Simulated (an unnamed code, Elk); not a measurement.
## Tc: Fourier components of the all-electron density

```
Tc
1.0
     2.73658    0.00000    0.00000
    -1.36829    2.36995    0.00000
     0.00000    0.00000    4.39490
Tc
2
Direct
  0.33333 0.66667 0.25000
  0.66667 0.33333 0.75000
```

Atoms are numbered in the order listed.

The conventional cell has a = 2.737 Å, b = 2.737 Å, c = 4.395 Å, α = 90.00°, β = 90.00°, γ = 120.00°. Tc (atom 1) is surrounded by 12 Tc at 2.71 to 2.74 Å.

Structure from Materials Project entry mp-113 (possibly hypothetical), not relaxed further.

Level of theory: DFT, PBE, all-electron APW+lo, Dirac cores, scalar-relativistic bands (Elk 11.2.3 with local patches).

The runs use a Γ-centred 12×12×7 k mesh, Fermi–Dirac smearing of 0.0544 eV, R·Kmax = 8 on the mean sphere radius, lmax = 10, no spin polarisation; the unnamed code's LAPW agrees with Elk's plain run of this crystal in finding no gap (where the two part, Elk's levels and gaps are left out).

|F| is in electrons for the cell listed above (2 atoms), for atoms at rest (no thermal factor, no anomalous dispersion); h k l refer to that cell's reciprocal vectors, one member of each set of equal d and |F|.

| h k l | count | d (Å) | sin θ/λ (1/Å) | F modulus (e) |
| --- | --- | --- | --- | --- |
| 0 0 1 | 2 | 4.3949 | 0.114 | 0.00 |
| 1 -1 0 | 6 | 2.3699 | 0.211 | 33.27 |
| 0 0 2 | 2 | 2.1975 | 0.228 | 64.77 |
| 1 -1 -1 | 12 | 2.0860 | 0.240 | 55.01 |
| 0 1 2 | 12 | 1.6114 | 0.310 | 28.58 |
| 0 0 3 | 2 | 1.4650 | 0.341 | 0.00 |
| 1 -2 0 | 6 | 1.3683 | 0.365 | 52.97 |
| 1 -2 1 | 12 | 1.3064 | 0.383 | ? |
| 1 -1 3 | 12 | 1.2461 | 0.401 | 43.72 |
| 2 0 0 | 6 | 1.1850 | 0.422 | 24.54 |
| 1 -2 -2 | 12 | 1.1615 | 0.430 | 48.58 |
| 0 2 1 | 12 | 1.1441 | 0.437 | 41.74 |
| 0 0 4 | 2 | 1.0987 | 0.455 | ? |
| 0 2 -2 | 12 | 1.0430 | 0.479 | 22.89 |
| 1 1 3 | 12 | 1.0000 | 0.500 | 0.00 |
| 1 0 -4 | 12 | 0.9968 | 0.502 | 22.27 |
| 0 2 3 | 12 | 0.9213 | 0.543 | ? |
| 2 -3 0 | 12 | 0.8958 | 0.558 | 20.91 |
| 0 0 5 | 2 | 0.8790 | 0.569 | 0.00 |
| 3 -2 1 | 24 | 0.8777 | 0.570 | 35.78 |
| 2 -1 4 | 12 | 0.8567 | 0.584 | 40.71 |
| 3 -1 2 | 24 | 0.8295 | 0.603 | 19.96 |
| 0 1 5 | 12 | 0.8241 | 0.607 | 34.44 |
| 2 0 -4 | 12 | 0.8057 | 0.621 | 19.61 |
| 3 0 0 | 6 | 0.7900 | 0.633 | 38.72 |
| 3 0 1 | 12 | 0.7775 | 0.643 | 0.00 |
| 1 2 3 | 24 | 0.7642 | 0.654 | 32.83 |
| 0 3 -2 | 12 | 0.7434 | 0.673 | 37.24 |
| 1 1 5 | 12 | 0.7395 | 0.676 | 0.00 |
| 0 0 6 | 2 | 0.7325 | 0.683 | 36.89 |

Question: Fill in the row 0 2 3.

Answer: |F| = 36.83 e.

Question: Fill in the row 1 -2 1.

Answer: |F| = 0.00 e.

Question: Fill in the row 0 0 4.

Answer: |F| = 47.14 e.

Question: What is F(000)?

Answer: The number of electrons in the cell, 86.

Wall times with 2 atoms in the input: unnamed code, 46 s, on one thread (processor not recorded). The unnamed code was a development build.
